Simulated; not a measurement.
The cell is HfNBr (R-3m) from a database of computed structures; cell and atoms were relaxed with r2SCAN+rVV10. Space group R-3m (No. 166), trigonal; conventional cell a = 3.603 Å, c = 29.343 Å, 18.32 Å³ an atom. Hf is surrounded by 4 N at 2.12–2.15 Å and 3 Br at 2.87 Å; Br is surrounded by 3 Hf at 2.87 Å; N is surrounded by 4 Hf at 2.12–2.15 Å.

```
CELL_PARAMETERS angstrom
1.80132 1.03999 9.78093
-1.80132 1.03999 9.78093
0.00000 -2.07998 9.78093
ATOMIC_POSITIONS crystal
Hf 0.21066 0.21066 0.21066
Hf 0.78934 0.78934 0.78934
Br 0.38874 0.38874 0.38874
Br 0.61126 0.61126 0.61126
N 0.13734 0.13734 0.13734
N 0.86266 0.86266 0.86266
```

The questions ask for values computed with a PAW code on this geometry. The values are computed, non-magnetic, and not measurements.

Given (8×8×8 mesh): The LDA gap is indirect, 1.72 eV (Γ to k = (-0.073, 0.253, -0.406)), below the direct gap of 2.30 eV at k = (-0.073, 0.253, -0.406).

(1) What does PBE+SOC give for the gap (8×8×8 mesh)?

(2) What does DDH-PBE0 give for the gap (6×6×6 mesh)?

(3) Order these levels by the gap that they give, smallest first.
A. HSE06
B. LDA
C. PBE0
D. r2SCAN
E. DDH-PBE0

(4) Roughly how does the cost of the DDH-PBE0 run (6×6×6) compare with r2SCAN's (8×8×8)?

(5) How strongly does the crystal screen a field with clamped ions (PBE)?

## Answers

(1) The PBE+SOC gap is indirect, 1.80 eV (Γ to k = (-0.073, 0.253, -0.406)), below the direct gap of 2.39 eV at k = (-0.073, 0.253, -0.406). The gap differs by +0.07 eV from LDA's.

(2) The DDH-PBE0 gap is indirect, 2.99 eV (Γ to k = (-0.073, 0.253, -0.406)), below the direct gap of 3.67 eV at k = (-0.073, 0.253, -0.406). The share of exact exchange is 0.175. The gap differs by +1.27 eV from LDA's.

(3) B (1.72 eV), D (2.13 eV), A (2.79 eV), E (2.99 eV), C (3.51 eV).

(4) About 30 times as much (23 core-minutes against 40 core-seconds, on 4 threads of Arm Neoverse V2, with other jobs on the host).

(5) The electronic dielectric tensor ε∞ is 6.19 along x and y, 4.75 along z. Born charges, averaged over directions: Hf +4.17, Br -1.09, N -3.08 e.

Only the levels marked +SOC include spin-orbit coupling.

Where an edge lies off the special points, it is a point of the mesh or the k point where a search put PBE's edge or least direct gap, reused for the other functionals, whose own edges may lie a little apart.

Coordinates of k points refer to the reciprocal vectors of the primitive cell of the runs.

PBE's own run along the path (1.83 eV) came before the search for the edges and missed one, so it isn't listed.
